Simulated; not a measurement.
The system is SnS.

```
CELL_PARAMETERS angstrom
0.00000 3.26514 3.26514
3.26514 0.00000 3.26514
3.26514 3.26514 0.00000
ATOMIC_POSITIONS crystal
Sn 0.00000 0.00000 0.00000
S 0.25000 0.25000 0.25000
```

Measurements of this composition are mostly on another form, of space group No. 62.

Program: an electronic-structure code. Alike in all runs: task band structure; potentials or basis built-in PAW; no spin polarisation; cell as given; k mesh 4 × 4 × 4; smearing fermi-dirac 0.05 eV.

Order these runs on this cell by their pressure, lowest first.
A. level r2SCANh; cutoff (eV) 500
B. level HF; cutoff (eV) 420
C. level B3LYP; cutoff (eV) 420

A (-1.0 GPa), C (1.0 GPa), B (3.3 GPa).

Caveats: the PAW data sets come from PBE, with cores solved anew for the run's functional, which leaves a small shift of forces and pressure; the thresholds are loose for stress.

Run times: 3 timed runs behind this (inputs of 2 atoms) took 42 to 63 s of wall time each, on one NVIDIA H100 GPU, with 2 threads of AMD EPYC 7R13 (Zen 3). The hosts were shared, and the program was a development build.
